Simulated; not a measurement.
# NbRu (P4/mmm): a series of runs

Runs on NbRu. Level: PBEsol. Tasks: relaxation of cell and atoms.

Everything below comes from runs of the program. Logs are shortened: lines on timing, memory, paths and dates and some standing lists are left out, and cuts for length are marked.

## (1) Starting point

Symmetry: P4/mmm, No. 123, tetragonal system. The conventional cell has a = 3.000 Å, b = 3.000 Å, c = 3.380 Å, α = 90.00°, β = 90.00°, γ = 90.00°. Around Ru (site symmetry 4/mmm) lie 8 Nb at 2.71 Å and 4 Ru at 3.00 Å. Nb (site symmetry 4/mmm) has 8 Ru at 2.71 Å and 4 Nb at 3.00 Å as nearest neighbours.

## (2) Relaxation of cell and atoms, PBEsol

input.yaml

```yaml
crystal:
  lattice:
    - [3.0, 0.0, 0.0]
    - [0.0, 3.0, 0.0]
    - [0.0, 0.0, 3.38]
  atoms:
    - { symbol: Ru, position: [0.5, 0.5, 0.5] }
    - { symbol: Nb, position: [0.0, 0.0, 0.0] }
kpoints:
  mp_grid: { grid: [9, 9, 8] }
scf:
  occupations: { method: fermi_dirac, width: 0.05 }
hamiltonian:
  xc: pbesol
  pseudopotentials: { kind: all_electron, lapw: { basis_error: 0.001 } }
output:
  forces: true
  stress: true
relax:
  f_tol: 0.02
  max_steps: 60
  cell: {}
```

Potentials or basis: all-electron LAPW, scalar-relativistic.

Command:

```bash
dft run input.yaml --threads 1 --pin off --max-ram 3072MiB --backend cpu --events-out ev --progress --plain --runs-dir out
```

Log:

```text
Warning: RAYON_NUM_THREADS=1 ignored (pool sized by the plan → 1); use --threads N
The last accepted step is kept in <dir> (removed where the run ends without a failure and the disk answers)
LAPW: plane waves up to 8.464 Å⁻¹, error target 1.0e-3 eV per atom; small_component_spin mean_spin; Nb in spheres of 1.288 Å, 31 of its electrons in bands, Dirac shells []; Ru in spheres of 1.343 Å, 26 of its electrons in bands, Dirac shells [] (how accurate: hamiltonian.pseudopotentials.lapw.basis_error, Limitations)
Engine: dft, x86_64-unknown-linux-gnu
Pseudopotentials: kind: all_electron
Pseudopotential: Ru, LAPW, valence charge 26, lapw/all_electron/scalar/gaussian/Ru, Koelling and Harmon's equation, gaussian nucleus
Pseudopotential: Nb, LAPW, valence charge 31, lapw/all_electron/scalar/gaussian/Nb, Koelling and Harmon's equation, gaussian nucleus
Functional definition: PBEsol
  exchange = pbesol_x
  correlation = pbesol_c
Crystal: 2 atoms, lattice volume = 30.420 Å³
Basis set: ecut = 272.9542373661923 eV, 305 PW (Γ), exchange–correlation at level 2
Bands: 35, of which v1, the nominal top of the filled ones, is band 29 counted from 1 (28 counted from 0)
Symmetry: 16 space group operations
Space group: P4/mmm (ITA 123), of the structure as read, at distance tolerance 3.1e-5 Å
k-points: 75 of 648
Non-local potential: Ru, projectors of the file, none
Non-local potential: Nb, projectors of the file, none
Initial density: superposition of atomic densities (chi_scale 0.1, normalization cell, long waves kept (reshape's long-wave potential 0.00 eV rms))
Initial wavefunctions: plane waves of lowest kinetic energy (no species holds an atomic orbital)
Functional: x = pbesol(κ = 0.804, μ = 0.12345679012345678), c = pbesol(β = 0.046)
iter 1 solved again at ethr=1.71e-3 eV; its pass at ethr=1.00e-1 eV (dr2=9.77e-1 eV) is discarded
SCF iter   1: F=—  HF=-227123.420902 eV  |F-HF|=—  |Δ(HF+E_count)|=         —  Δρ=5.94e-2  dr2=9.78e-1  ethr=1.71e-3  ⟨swp⟩=2.0  Hψ=16273  notcnv=0
preconditioner: auto → Kerker (q_TF=auto, 3.029 Å⁻¹)  [metal: Δε(μ)=0.006 eV  Ē_g=7.834 eV  σ=0.050 eV  W_gap=0.03  n_scr=18 (ndim 8)  ℏωp=24.3 eV  f_vac=0.000  D(μ)=2.67/eV (n_scr^D=28)]
SCF iter   2: F=—  HF=-227122.513348 eV  |F-HF|=—  |Δ(HF+E_count)|=   9.08e-1  Δρ=4.68e-2  dr2=1.24e0  ethr=1.71e-3  ⟨swp⟩=2.0  Hψ=8101  notcnv=0
SCF iter   3: F=—  HF=-227122.591901 eV  |F-HF|=—  |Δ(HF+E_count)|=   7.86e-2  Δρ=4.17e-2  dr2=7.61e-1  ethr=1.71e-3  ⟨swp⟩=2.0  Hψ=7131  notcnv=0
SCF iter   4: F=—  HF=-227122.274282 eV  |F-HF|=—  |Δ(HF+E_count)|=   3.18e-1  Δρ=1.67e-2  dr2=1.32e-1  ethr=1.33e-3  ⟨swp⟩=2.0  Hψ=7152  notcnv=0
iter 5 solved again at ethr=5.59e-6 eV; its pass at ethr=2.31e-4 eV (dr2=3.19e-3 eV) is discarded
SCF iter   5: F=—  HF=-227122.262265 eV  |F-HF|=—  |Δ(HF+E_count)|=         —  Δρ=3.73e-3  dr2=3.19e-3  ethr=5.59e-6  ⟨swp⟩=2.0  Hψ=13152  notcnv=0
the basis was enlarged: its passes take 342.0 KiB over the memory plan, 1 of 1 planned eigensolver slots
SCF iter   6: F=—  HF=-227122.261793 eV  |F-HF|=—  |Δ(HF+E_count)|=   4.73e-4  Δρ=1.32e-3  dr2=4.35e-4  ethr=5.59e-6  ⟨swp⟩=2.0  Hψ=7734  notcnv=0
SCF iter   7: F=—  HF=-227122.261785 eV  |F-HF|=—  |Δ(HF+E_count)|=   7.14e-6  Δρ=5.88e-4  dr2=1.44e-4  ethr=7.63e-7  ⟨swp⟩=2.0  Hψ=7734  notcnv=0
SCF iter   8: F=—  HF=-227122.261771 eV  |F-HF|=—  |Δ(HF+E_count)|=   1.40e-5  Δρ=2.39e-4  dr2=2.95e-5  ethr=2.53e-7  ⟨swp⟩=2.0  Hψ=7734  notcnv=0
SCF iter   9: F=-227122.261766 eV  HF=-227122.261766 eV  |F-HF|=5.67e-8  |Δ(HF+E_count)|=   5.52e-6  Δρ=1.78e-5  dr2=7.16e-8  ethr=5.17e-8  ⟨swp⟩=2.0  Hψ=7734  notcnv=0
SCF 1 converged in 9 iterations: F = -227122.261766 eV  dr2 = 7.16e-8
relax step   1: F+E_penalty+E_count = -227122.26176585 eV  Δ(F+E_penalty+E_count) = +0.000e0 eV  max|allowed force component| = 3.944e-30 eV/Å  Δτ_max = 0.0000 Å  P = +4.614 GPa  Ω = 30.420 Å³  (9 SCF iters, accepted)
Crystal: 2 atoms, lattice volume = 31.932 Å³
Basis set: ecut = 264.2693296700635 eV, 305 PW (Γ), exchange–correlation at level 2
Initial density: handed on by an earlier stage of this run
Initial wavefunctions: those handed on with the density
iter 1 solved again at ethr=2.38e-5 eV; its pass at ethr=1.00e-1 eV (dr2=1.36e-2 eV) is discarded
SCF iter   1: F=—  HF=-227122.252710 eV  |F-HF|=—  |Δ(HF+E_count)|=         —  Δρ=4.76e-3  dr2=1.36e-2  ethr=2.38e-5  ⟨swp⟩=3.6  Hψ=13840  notcnv=0
preconditioner: auto → Kerker (q_TF=auto, 3.005 Å⁻¹)  [metal: Δε(μ)=0.013 eV  Ē_g=7.069 eV  σ=0.050 eV  W_gap=0.06  n_scr=18 (ndim 8)  ℏωp=23.7 eV  f_vac=0.000  D(μ)=3.30/eV (n_scr^D=40)]
SCF iter   2: F=—  HF=-227122.253165 eV  |F-HF|=—  |Δ(HF+E_count)|=   4.55e-4  Δρ=5.15e-3  dr2=1.54e-2  ethr=2.38e-5  ⟨swp⟩=2.0  Hψ=7743  notcnv=0
iter 3 solved again at ethr=3.26e-7 eV; its pass at ethr=2.38e-5 eV (dr2=1.86e-4 eV) is discarded
SCF iter   3: F=—  HF=-227122.248254 eV  |F-HF|=—  |Δ(HF+E_count)|=   4.91e-3  Δρ=8.72e-4  dr2=1.86e-4  ethr=3.26e-7  ⟨swp⟩=2.0  Hψ=13010  notcnv=0
SCF iter   4: F=—  HF=-227122.248041 eV  |F-HF|=—  |Δ(HF+E_count)|=   2.13e-4  Δρ=5.24e-4  dr2=9.73e-5  ethr=3.26e-7  ⟨swp⟩=2.0  Hψ=7742  notcnv=0
SCF iter   5: F=—  HF=-227122.248025 eV  |F-HF|=—  |Δ(HF+E_count)|=   1.62e-5  Δρ=1.30e-4  dr2=5.20e-6  ethr=1.71e-7  ⟨swp⟩=2.0  Hψ=7744  notcnv=0
SCF iter   6: F=—  HF=-227122.248025 eV  |F-HF|=—  |Δ(HF+E_count)|=   1.82e-7  Δρ=9.59e-5  dr2=6.11e-6  ethr=9.13e-9  ⟨swp⟩=2.0  Hψ=7743  notcnv=0
SCF iter   7: F=—  HF=-227122.248024 eV  |F-HF|=—  |Δ(HF+E_count)|=   6.20e-7  Δρ=5.48e-5  dr2=2.03e-6  ethr=9.13e-9  ⟨swp⟩=2.0  Hψ=7743  notcnv=0
SCF iter   8: F=-227122.248023 eV  HF=-227122.248024 eV  |F-HF|=1.19e-7  |Δ(HF+E_count)|=   3.49e-7  Δρ=1.27e-5  dr2=9.33e-8  ethr=3.56e-9  ⟨swp⟩=2.0  Hψ=7743  notcnv=0
SCF 2 converged in 8 iterations: F = -227122.248023 eV  dr2 = 9.33e-8
relax step   2: F+E_penalty+E_count = -227122.24802342 eV  Δ(F+E_penalty+E_count) = +1.374e-2 eV  max|allowed force component| = 4.339e-30 eV/Å  Δτ_max = 0.0000 Å  P = -7.420 GPa  Ω = 31.932 Å³  (8 SCF iters, rejected (line search))
Crystal: 2 atoms, lattice volume = 30.987 Å³
Basis set: ecut = 269.615544052798 eV, 305 PW (Γ), exchange–correlation at level 2
iter 1 solved again at ethr=7.75e-6 eV; its pass at ethr=1.00e-1 eV (dr2=4.42e-3 eV) is discarded
SCF iter   1: F=—  HF=-227122.273706 eV  |F-HF|=—  |Δ(HF+E_count)|=         —  Δρ=2.76e-3  dr2=4.40e-3  ethr=7.75e-6  ⟨swp⟩=3.5  Hψ=13453  notcnv=0
preconditioner: auto → Kerker (q_TF=auto, 3.020 Å⁻¹)  [metal: Δε(μ)=0.010 eV  Ē_g=7.258 eV  σ=0.050 eV  W_gap=0.05  n_scr=18 (ndim 8)  ℏωp=24.1 eV  f_vac=0.000  D(μ)=3.02/eV (n_scr^D=32)]
SCF iter   2: F=—  HF=-227122.273643 eV  |F-HF|=—  |Δ(HF+E_count)|=   6.40e-5  Δρ=2.82e-3  dr2=4.42e-3  ethr=7.72e-6  ⟨swp⟩=2.0  Hψ=7738  notcnv=0
iter 3 solved again at ethr=1.38e-7 eV; its pass at ethr=7.72e-6 eV (dr2=7.87e-5 eV) is discarded
SCF iter   3: F=—  HF=-227122.272168 eV  |F-HF|=—  |Δ(HF+E_count)|=   1.47e-3  Δρ=4.79e-4  dr2=7.88e-5  ethr=1.38e-7  ⟨swp⟩=2.0  Hψ=13002  notcnv=0
SCF iter   4: F=—  HF=-227122.272113 eV  |F-HF|=—  |Δ(HF+E_count)|=   5.54e-5  Δρ=2.84e-4  dr2=2.88e-5  ethr=1.38e-7  ⟨swp⟩=2.0  Hψ=7739  notcnv=0
SCF iter   5: F=—  HF=-227122.272106 eV  |F-HF|=—  |Δ(HF+E_count)|=   6.31e-6  Δρ=7.58e-5  dr2=2.17e-6  ethr=5.06e-8  ⟨swp⟩=2.0  Hψ=7739  notcnv=0
SCF iter   6: F=—  HF=-227122.272106 eV  |F-HF|=—  |Δ(HF+E_count)|=   1.43e-7  Δρ=5.48e-5  dr2=1.95e-6  ethr=3.81e-9  ⟨swp⟩=2.1  Hψ=7746  notcnv=0
SCF iter   7: F=—  HF=-227122.272106 eV  |F-HF|=—  |Δ(HF+E_count)|=   2.32e-7  Δρ=2.98e-5  dr2=5.67e-7  ethr=3.42e-9  ⟨swp⟩=2.0  Hψ=7739  notcnv=0
SCF iter   8: F=-227122.272106 eV  HF=-227122.272106 eV  |F-HF|=3.22e-8  |Δ(HF+E_count)|=   1.04e-7  Δρ=6.58e-6  dr2=2.46e-8  ethr=9.94e-10  ⟨swp⟩=2.0  Hψ=7739  notcnv=0
SCF 3 converged in 8 iterations: F = -227122.272106 eV  dr2 = 2.46e-8
relax step   3: F+E_penalty+E_count = -227122.27210583 eV  Δ(F+E_penalty+E_count) = -1.034e-2 eV  max|allowed force component| = 4.142e-30 eV/Å  Δτ_max = 0.0000 Å  P = -0.231 GPa  Ω = 30.987 Å³  (8 SCF iters, accepted)
Crystal: 2 atoms, lattice volume = 30.963 Å³
Basis set: ecut = 269.7524885723987 eV, 305 PW (Γ), exchange–correlation at level 2
iter 1 solved again at ethr=1.80e-8 eV; its pass at ethr=1.00e-1 eV (dr2=1.03e-5 eV) is discarded
SCF iter   1: F=—  HF=-227122.272173 eV  |F-HF|=—  |Δ(HF+E_count)|=         —  Δρ=1.08e-4  dr2=3.92e-6  ethr=1.80e-8  ⟨swp⟩=5.0  Hψ=14566  notcnv=0
preconditioner: auto → Kerker (q_TF=auto, 3.020 Å⁻¹)  [metal: Δε(μ)=0.020 eV  Ē_g=7.285 eV  σ=0.050 eV  W_gap=0.10  n_scr=18 (ndim 8)  ℏωp=24.1 eV  f_vac=0.000  D(μ)=3.07/eV (n_scr^D=32)]
SCF iter   2: F=—  HF=-227122.272172 eV  |F-HF|=—  |Δ(HF+E_count)|=   8.25e-7  Δρ=6.97e-5  dr2=1.25e-6  ethr=6.88e-9  ⟨swp⟩=2.0  Hψ=7739  notcnv=0
SCF iter   3: F=—  HF=-227122.272172 eV  |F-HF|=—  |Δ(HF+E_count)|=   5.40e-8  Δρ=7.18e-5  dr2=2.36e-6  ethr=2.20e-9  ⟨swp⟩=2.0  Hψ=7739  notcnv=0
SCF iter   4: F=—  HF=-227122.272172 eV  |F-HF|=—  |Δ(HF+E_count)|=   4.06e-7  Δρ=2.94e-5  dr2=2.23e-7  ethr=2.20e-9  ⟨swp⟩=2.0  Hψ=7739  notcnv=0
iter 5 solved again at ethr=3.49e-11 eV; its pass at ethr=3.91e-10 eV (dr2=1.99e-8 eV) is discarded
SCF iter   5: F=-227122.272172 eV  HF=-227122.272172 eV  |F-HF|=1.30e-8  |Δ(HF+E_count)|=   4.47e-8  Δρ=7.50e-6  dr2=1.99e-8  ethr=3.49e-11  ⟨swp⟩=2.0  Hψ=13078  notcnv=0
SCF 4 converged in 5 iterations: F = -227122.272172 eV  dr2 = 1.99e-8
relax step   4: F+E_penalty+E_count = -227122.27217184 eV  Δ(F+E_penalty+E_count) = -6.601e-5 eV  max|allowed force component| = 1.735e-29 eV/Å  Δτ_max = 0.0000 Å  P = -0.045 GPa  Ω = 30.963 Å³  (5 SCF iters, accepted)
Crystal: 2 atoms, lattice volume = 30.957 Å³
Basis set: ecut = 269.7859845381904 eV, 305 PW (Γ), exchange–correlation at level 2
iter 1 solved again at ethr=4.71e-10 eV; its pass at ethr=1.00e-1 eV (dr2=2.68e-7 eV) is discarded
SCF iter   1: F=—  HF=-227122.272173 eV  |F-HF|=—  |Δ(HF+E_count)|=         —  Δρ=1.76e-5  dr2=1.72e-7  ethr=4.71e-10  ⟨swp⟩=4.8  Hψ=14360  notcnv=0
preconditioner: auto → Kerker (q_TF=auto, 3.020 Å⁻¹)  [metal: Δε(μ)=0.019 eV  Ē_g=7.287 eV  σ=0.050 eV  W_gap=0.09  n_scr=18 (ndim 8)  ℏωp=24.1 eV  f_vac=0.000  D(μ)=3.07/eV (n_scr^D=32)]
SCF iter   2: F=—  HF=-227122.272173 eV  |F-HF|=—  |Δ(HF+E_count)|=   8.12e-8  Δρ=1.49e-5  dr2=1.14e-7  ethr=3.02e-10  ⟨swp⟩=2.0  Hψ=7739  notcnv=0
SCF iter   3: F=-227122.272173 eV  HF=-227122.272173 eV  |F-HF|=8.24e-8  |Δ(HF+E_count)|=   3.41e-8  Δρ=9.34e-6  dr2=5.11e-8  ethr=2.00e-10  ⟨swp⟩=2.0  Hψ=7739  notcnv=0
SCF 5 converged in 3 iterations: F = -227122.272173 eV  dr2 = 5.11e-8
relax step   5: F+E_penalty+E_count = -227122.27217298 eV  Δ(F+E_penalty+E_count) = -1.140e-6 eV  max|allowed force component| = 1.972e-30 eV/Å  Δτ_max = 0.0000 Å  P = +0.003 GPa  Ω = 30.957 Å³  (3 SCF iters, accepted)
iter 1 solved again at ethr=5.29e-10 eV; its pass at ethr=1.00e-1 eV (dr2=3.02e-7 eV) is discarded
SCF iter   1: F=—  HF=-227122.272175 eV  |F-HF|=—  |Δ(HF+E_count)|=         —  Δρ=2.42e-5  dr2=5.55e-8  ethr=5.29e-10  ⟨swp⟩=6.3  Hψ=17692  notcnv=0  reapply=14
SCF iter   2: F=—  HF=-227122.272175 eV  |F-HF|=—  |Δ(HF+E_count)|=   6.70e-8  Δρ=1.58e-5  dr2=6.51e-8  ethr=9.73e-11  ⟨swp⟩=2.0  Hψ=7739  notcnv=0
SCF iter   3: F=-227122.272175 eV  HF=-227122.272175 eV  |F-HF|=1.45e-8  |Δ(HF+E_count)|=   2.19e-8  Δρ=1.00e-5  dr2=8.82e-9  ethr=9.73e-11  ⟨swp⟩=2.0  Hψ=7739  notcnv=0
SCF 6 converged in 3 iterations: F = -227122.272175 eV  dr2 = 8.82e-9
relax step   6: F+E_penalty+E_count = -227122.27217531 eV  Δ(F+E_penalty+E_count) = -2.328e-6 eV  max|allowed force component| = 2.367e-30 eV/Å  Δτ_max = 0.0000 Å  P = +0.003 GPa  Ω = 30.957 Å³  stress off target by 4.06e-3 GPa  SCF on the basis re-selected at this cell (its energy is not comparable with the rows above)  (3 SCF iters)
basis re-selected at this cell: Δ(F+E_penalty+E_count) = -2.328e-6 eV, ΔP = +0.000 GPa vs the last step (what re-selecting the basis moved, after the strain that the cell walked since its last selection, with what the two solves' SCF thresholds leave and, on support functions, any second-order correction that the steps lacked; it is no measure of the basis error at this ecutwfc). This SCF's stress stands 4.06e-3 GPa from its target on what of the cell is left free (relax.cell.stress_tol is 5.00e-2 GPa) and its largest allowed force component is 2.37e-30 eV/Å (relax.f_tol is 2.00e-2 eV/Å): within both
SCF converged after 3 iterations
Free energy (F): -227122.272175 eV
Harris-Foulkes:  -227122.272175 eV  (|F-HF|=1.45e-8)
Internal energy: -227122.248287 eV  (E = F + TS)
E sigma→0 (E₀):  -227122.260231 eV
Entropy (-TS):   -0.023889 eV (-11.944 meV/atom)
Fermi energy:    23.422206 eV
--- Per-component energies (eV) ---
  E_band       = -6966.441883
  E_kinetic    = 235610.312357
  E_xc         = -6761.195761
  E_electrostatic = -455971.364883  (all electrons and nuclei)
  E_smearing   = -0.023889  (= −TS)
  E_closure    = 0.000000  (closes the sum)
  E_atoms      = -227100.850426  (free atoms, spherical and without spin; not in F)
  Σ components = -227122.272175   (vs F -227122.272175, Δ=0.00e0)
  Basis errors (estimates in eV, not in F): energy 2.5e-4 per atom: plane waves 2.1e-4 (1.1e-4 summed), levels above the bands 4.7e-78, relativity 1.9e-8, radial functions 3.6e-5, core shells 7.7e-7; eigenvalues (radial functions only) 1.3e-6; not estimated: angular momenta, meshes, grids; target (lapw.basis_error) 1.0e-3; muffin-tin radii Nb 1.296 Å, Ru 1.351 Å
--- Forces (eV/Å), atoms counted from 1 ---
  atom   1  Ru    -0.00000000     0.00000000     0.00000000
  atom   2  Nb    -0.00000000     0.00000000     0.00000000
  max |Σ_I F_I| component: 1.58e-29 eV/Å
--- Stress (GPa, compression-positive) ---
        0.004060       0.000000       0.000000
        0.000000       0.004060       0.000000
        0.000000       0.000000       0.000114
  P = ⅓ Tr σ = 0.0027 GPa (0.027 kbar)
--- Relaxed structure (5 steps of the walk, 4 accepted, 1 SCFs on fresh bases) ---
  F+E_penalty+E_count = -227122.27217531 eV   max|allowed force component| = 2.367e-30 eV/Å   (the final SCF, on the basis selected at the relaxed cell)
  cell:  # Å, volume = 30.9574 Å³
    - [3.035105180623354, 0.0, 0.0]
    - [0.0, 3.035105180623354, 0.0]
    - [0.0, 0.0, 3.3606044836711138]
  atoms:
    - { symbol: Ru, position: [0.5, 0.5, 0.5] }
    - { symbol: Nb, position: [-1.610427260626534e-35, 4.937076273453608e-37, 0.0] }
```

Wall time 36 s (1 thread of AMD EPYC 9R45 (Zen 5), shared host); peak memory 0.49 GiB.

What came out:

```
Free energy                            : -227122.2722 eV
Relaxed volume                         : 15.48 Å³/atom
Relaxed cell                           : a = 3.035 Å, b = 3.035 Å, c = 3.361 Å, α = 90.00°, β = 90.00°, γ = 90.00°
Space group after relaxing (to 0.05 Å) : P4/mmm (No. 123)
Energy gained by relaxing              : 5.2 meV/atom
Ionic steps                            : 5
Pressure after relaxing                : 0.0 GPa
```

The path:
| step | energy change (eV) | largest force (eV/Å) | volume (Å³) |
| --- | --- | --- | --- |
| 1 | 0.0000 | 0.0000 | 30.42 |
| 2 | -0.0103 | 0.0000 | 30.99 |
| 3 | -0.0104 | 0.0000 | 30.96 |
| 4 | -0.0104 | 0.0000 | 30.96 |
| 5 | -0.0104 | 0.0000 | 30.96 |

Final structure:
```
Ru Nb
1.0
     3.03511    0.00000    0.00000
     0.00000    3.03511    0.00000
     0.00000    0.00000    3.36060
Ru Nb
1 1
Direct
  0.50000 0.50000 0.50000
  0.00000 0.00000 0.00000
```

Zero-point motion and thermal expansion aren't in these numbers.

## (3) Relaxation of cell and atoms, PBEsol, target pressure 5 GPa, at which the enthalpy is minimised

input.yaml, as its differences from that of step 2:

```diff
@@ -21,2 +21,2 @@
   max_steps: 60
-  cell: {}
+  cell: { p_target: 5 }
```

Potentials or basis: all-electron LAPW, scalar-relativistic.

Command:

```bash
dft run input.yaml --threads 1 --pin off --max-ram 3072MiB --backend cpu --events-out ev --progress --plain --runs-dir out
```

It took 31 s on 1 thread of AMD EPYC 9R45 (Zen 5), shared host; peak memory 0.49 GiB.

The run converged. Its results:

- Free energy: -227122.2633 eV
- Relaxed volume: 15.19 Å³/atom
- Relaxed cell: a = 3.017 Å, b = 3.017 Å, c = 3.338 Å, α = 90.00°, β = 90.00°, γ = 90.00°
- Space group after relaxing (to 0.05 Å): P4/mmm (No. 123)
- Energy change on relaxing (the enthalpy is what falls): -0.7 meV/atom
- Ionic steps: 5
- Pressure after relaxing: 5.0 GPa

The path:
```tsv
step	energy change (eV)	largest force (eV/Å)	volume (Å³)
1	0.0000	0.0000	30.42
2	0.0007	0.0000	30.32
3	-0.0020	0.0000	30.40
4	-0.0015	0.0000	30.38
5	-0.0015	0.0000	30.38
```

Final structure:
```yaml
crystal:
  lattice:
    - [3.01664, 0.00000, 0.00000]
    - [0.00000, 3.01664, 0.00000]
    - [0.00000, 0.00000, 3.33825]
  atoms:
    - { symbol: Ru, position: [0.50000, 0.50000, 0.50000] }
    - { symbol: Nb, position: [0.00000, 0.00000, 0.00000] }
```

[end of part 1 of 2]
